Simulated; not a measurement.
**NiI2 (R-3m): magnetic orders compared**

An exercise on one series of results from a longer session: the logs are not shown, and one member is left open.

The COD entry's cell or inner coordinates are ideal or old and differ from later refinements, so a difference from it is no clean test against experiment.

Program: an electronic-structure code. Level of theory: DFT r²SCAN, scalar-relativistic, plane waves, PAW. These are calculated values, not measurements.

The runs add the D3(BJ) dispersion term to the functional named.

4 further runs of the same task are left out: 4 that didn't finish.

## Starting point

The structure is trigonal, space group R-3m (No. 166). Conventional cell: a = 3.930 Å, b = 3.930 Å, c = 19.893 Å, α = 90.00°, β = 90.00°, γ = 120.00°. Around Ni (site symmetry -3m) lie 6 I at 2.74 Å. Around I (site symmetry 3m) lie 3 Ni at 2.74 Å.

As a file:

```cif
data_structure
_symmetry_space_group_name_H-M 'P 1'
_symmetry_Int_Tables_number 1
_cell_length_a 7.0084
_cell_length_b 7.0084
_cell_length_c 7.0084
_cell_angle_alpha 32.564
_cell_angle_beta 32.564
_cell_angle_gamma 32.564
_cell_volume 88.68
loop_
_atom_site_label
_atom_site_type_symbol
_atom_site_fract_x
_atom_site_fract_y
_atom_site_fract_z
_atom_site_occupancy
Ni1 Ni 0.00000 0.00000 0.00000 1
I1 I 0.25638 0.25638 0.25638 1
I2 I 0.74362 0.74362 0.74362 1
```

An earlier run at r²SCAN left this cell at 29.561 Å³/atom and 0.09 GPa (10×10×10 mesh).

Set-up of the first run:

Contents of input.yaml:

```yaml
crystal:
  lattice:
    - [1.964883675, -1.1344261187, 13.261913412]
    - [0.0, 2.2688522374, 13.261913412]
    - [-1.964883675, -1.1344261187, 13.261913412]
  atoms:
    - { symbol: Ni, position: [0.0, 0.0, 0.0], spin: 2.0 }
    - { symbol: I, position: [0.1281909975, 0.1281909975, 0.1281909975] }
    - { symbol: I, position: [0.3718090025, 0.3718090025, 0.3718090025] }
    - { symbol: Ni, position: [0.5, 0.5, 0.5], spin: -2.0 }
    - { symbol: I, position: [0.6281909975, 0.6281909975, 0.6281909975] }
    - { symbol: I, position: [0.8718090025, 0.8718090025, 0.8718090025] }
basis:
  ecutwfc: 500
  ecutrho_ratio: 4
kpoints:
  mp_grid: { grid: [8, 8, 8] }
hamiltonian:
  xc: r2scan
  dispersion: d3bj
scf:
  occupations: { method: gaussian, width: 0.05 }
  lower_state_search: "off"
output:
  forces: true
  stress: true
  eigenvalues: true
  populations: true
magnetization:
  spin_polarized: true
```

Command:

```
> dft run input.yaml --threads 4 --pin off --max-ram 10240MiB --backend cpu --events-out ev --progress --plain --runs-dir out
```

Among the steps run: Antiferromagnetic, propagation vector (0, 0, 3/2); Antiferromagnetic, propagation vector (0, -1/2, 1/2); Antiferromagnetic, propagation vector (-1/2, 0, 1); No spin polarisation.

One table of the session follows, with a row left open; its other results are not shown here.

It belongs to the step «The orders side by side». 

```
                                               order  above the lowest (meV/atom)  largest moment (μB)  pressure (GPa)  gap on the mesh (eV)
                                       ferromagnetic                          3.3                 1.41             0.1                  0.99
   antiferromagnetic, propagation vector (0, 0, 3/2)                          0.0                 1.41             0.0                  1.13
antiferromagnetic, propagation vector (0, -1/2, 1/2)                            ?                    ?               ?                     ?
  antiferromagnetic, propagation vector (-1/2, 0, 1)                         12.7                 1.42             0.2                  0.97
                                no spin polarisation                        300.1                 0.00            -2.9                  0.00
```

Estimate the missing values for antiferromagnetic, propagation vector (0, -1/2, 1/2).

The run gave: above the lowest (meV/atom): 10.0; largest moment (μB): 1.42; pressure (GPa): 0.1; gap on the mesh (eV): 1.06. In the column «above the lowest (meV/atom)» it lies between ferromagnetic (3.3) and antiferromagnetic, propagation vector (-1/2, 0, 1) (12.7).

The first row is the run of the earlier session that started with parallel moments (-6967.6102 eV/atom).

To keep in mind: Only these orders were tried, at zero temperature; the one found in experiment may not be among them. Warnings in the runs' records: dispersion damping borrowed, stability check not made.

Wall-clock times, where recorded: r2SCAN+D3(BJ) single point (4 runs, 3 to 6 atoms), 39 s to 2.7 min each; r2SCAN+D3(BJ) fixed-volume relaxation (3 atoms), 8.7 min; r2SCAN+D3(BJ) cell relaxation (6 atoms), 9.8 min. They ran on 4 threads of AMD EPYC 7571. This isn't a like-for-like benchmark. The hosts were shared, so the times are rough. The program was a development build.
